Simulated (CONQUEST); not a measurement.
**Ag under changes of volume**

One of the cells (16.707 Å³/atom); the others are scaled copies at fixed shape and fractional positions:

```
Ag
1.0
     2.86950    0.00000    0.00000
     0.00000    2.86950    0.00000
     0.00000    0.00000    4.05808
Ag
2
Direct
  0.00000 0.00000 0.00000
  0.50000 0.50000 0.50000
```

```yaml
Program: CONQUEST 1.3
Functional: PBE
Potentials_or_basis: PseudoDojo NC PBE, DZP, grid of 32 × 32 × 40 points
k_mesh: 9 × 9 × 7
Occupations: fermi-dirac, width 0.05 eV
Spin: no spin polarisation
```

| volume (Å³/atom) | energy over the lowest point (meV/atom) | pressure (GPa) |
| --- | --- | --- |
| 16.025 | 70.14 | 14.2 |
| 16.366 | 44.03 | 10.8 |
| 16.707 | 23.43 | 8.6 |
| 17.048 | ? | ? |
| 17.389 | 0.00 | 3.5 |

Task: What does the run at 17.048 Å³/atom give?

Result: Energy over the lowest point 9.02 meV/atom; pressure 5.0 GPa.

Worked out: A Birch-Murnaghan fit of order 2 (a polynomial in V^(-2/3)) to the other rows has no minimum within the range. It gives 9.20 meV/atom at 17.048 Å³/atom, against the run's 9.02, and -dE/dV = 5.5 GPa, against 5.0.

Energies are extrapolated to zero smearing.

Caveats: the basis of atomic orbitals isn't converged, which shifts pressures, moduli and gaps; the run breaks the cell's symmetry a little.

Cost: 5 timed runs behind this (PBE equation of state) took 41 to 43 s of wall time each (median 42 s), on one thread of Intel Xeon 6975P-C (Granite Rapids). Launch command: `Conquest`. The hosts were shared with other jobs.
